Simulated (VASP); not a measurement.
## AgBr: single point with PBE

The system is AgBr.

```
CELL_PARAMETERS angstrom
0.00000 3.11990 3.11990
3.11990 0.00000 3.11990
3.11990 3.11990 0.00000
ATOMIC_POSITIONS crystal
Ag 0.00000 0.00000 0.00000
Br 0.75000 0.75000 0.75000
```

Measurements of this composition are mostly on another form, of space group No. 225.

```
Program             : VASP 6.6.1
Task                : single point
Functional          : PBE
Potentials or basis : VASP PAW PBE potentials, release 64 (Ag, Br)
Cutoff              : 520 eV
k mesh              : 4 × 4 × 4
Occupations         : tetrahedron
Spin                : no spin polarisation
```

```json
{
  "Pressure": "1.1 GPa",
  "Band gap on the k mesh": "1.09 eV, direct"
}
```

Levels at points of the mesh, in eV from the valence-band top:
| k point | band 6 | band 7 | band 8 | band 9 | band 10 | band 11 | band 12 | band 13 |
| --- | --- | --- | --- | --- | --- | --- | --- | --- |
| (0.00, 0.00, 0.00) | -2.41 | 0.00 | 0.00 | 0.00 | 1.09 | 7.23 | 7.23 | 7.23 |
| (0.50, 0.00, 0.00) | -2.36 | -2.28 | -0.61 | -0.61 | 3.26 | 6.90 | 7.63 | 7.63 |
| (0.50, 0.50, 0.00) | -2.30 | -1.99 | -1.49 | -1.49 | 4.34 | 4.86 | 8.53 | 10.27 |

Wall time 6.6 s on 1 thread of AMD EPYC 9R45 96-Core Processor (Zen 5), on a shared host, peak memory 0.17 GiB.

Caveat: the k mesh is coarse (spacing up to 0.44 Å⁻¹), so the values aren't converged. As with any semilocal functional, this PBE gap is likely too small.
